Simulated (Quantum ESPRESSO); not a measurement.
Runs of Quantum ESPRESSO 7.5 on Mo4P3. The cell holds a slab with vacuum, 7 atoms: a = 3.223 Å, b = 3.223 Å, c = 24.573 Å, α = 90.00°, β = 90.00°, γ = 120.00°. 

| task | level | potentials or basis | cutoff (eV) | smearing | boundary across the vacuum | mixing ndim | form of the LDA correlation | real-space augmentation (tqr) | dos occupations | other keys | gap on the mesh (eV) | largest force (eV/Å) |
| --- | --- | --- | --- | --- | --- | --- | --- | --- | --- | --- | --- | --- |
| band structure | BEEF-vdW | PseudoDojo 0.4 SR PBE stringent | 1088 | cold 0.05 eV | none | 4 | - | - | - | mixing_ndim = 4 | none | (a) |
| band structure | LDA | JTH 2.0 LDA | 612 | gaussian 0.1 eV | none | - | PW92 | yes | - | - | none | 2.41 |
| projected density of states | PW91 | GBRV 1.5 PBE | 544 | cold 0.1 eV | none | - | - | yes | tetrahedra_opt | - | none | 2.25 |
| work function | PBEsol+D3 | GBRV 1.5 PBEsol | 544 | fermi-dirac 0.1 eV | dipole | - | - | yes | - | - | none | 2.24 |

Alike in all rows: no spin polarisation; cell as given; k mesh 10 × 10 × 1.

Q: Fill in the values left out.

A: (a) 2.16.

Caveats: real space augmentation costs some meV and hundredths of eV per Å (some runs); the potentials were made for another functional, which shifts forces and pressure (some runs).

A k mesh can miss the band edges, and the runs leave out spin-orbit coupling on Mo.

A gap of «none» marks a metal or a gap under the smearing width.

Time and hardware: 4 timed runs behind this took 6.7 to 23 min of wall time each, on 2 MPI ranks of Intel Xeon at 2.5 GHz (Skylake/Cascade Lake). For example: LDA band structure, 6.7 min; BEEF-vdW band structure, 23 min. The times give a sense of scale, and aren't a controlled comparison. The hosts were shared with other jobs, which can slow a run.
